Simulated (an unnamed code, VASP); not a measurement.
**Two plane-wave programs on HgS**

```
Hg S
1.0
     9.00000    0.00000    0.00000
     0.00000    9.30000    0.00000
     0.00000    0.00000    4.69195
Hg S
1 1
Cartesian
  4.5000 4.6500 -0.0821
  4.5000 4.6500 2.2639
```

Alike in both runs: functional PBE; k mesh 1 × 1 × 14; occupations gaussian, width 0.05 eV; collinear spin.

The unnamed code relaxed the structure, and its values are those at the end. VASP's run is a single point on that final structure, the one shown.

|  | VASP | unnamed code |
| --- | --- | --- |
| version | VASP 6.6.1 | unnamed code |
| potentials or method | VASP PAW PBE potentials, release 64 (Hg, S) | scalar-relativistic, plane waves, PAW |
| plane-wave cutoff (eV) | 520 | 420 |
| valence electrons in the cell | 18 | 26 |

|  | VASP | unnamed code | unnamed code less VASP |
| --- | --- | --- | --- |
| gap on the k mesh at the Fermi level (eV) | none | none | - |
| net moment per atom (μB) | 0.21 | 0.21 | 0.000 |
| size of the moment on the site where the two differ most (μB) | 0.08 | 0.05 | -0.024 |

Site moments also hang on the region over which each program counts them. A gap of «none» marks a metal or a gap that the smearing closes. The two sets of potentials don't hold the same shells in valence. The unnamed code warned: «xc_potential_rough_in_thin_density».

The runs have no spin-orbit coupling, so splittings on Hg are missing.

How long it took:

- unnamed code: 31 s of wall time on 2 threads of an Intel Xeon 6975P-C (Granite Rapids), started by `dft run input.yaml --threads 2 --pin off --max-ram 5120MiB --backend cpu --events-out ev --progress --plain --runs-dir out`.

Each time is that of a single run on a host shared with other jobs, which can slow it. The unnamed code's time covers its whole relaxation, of 8 steps. The unnamed code was a development build.
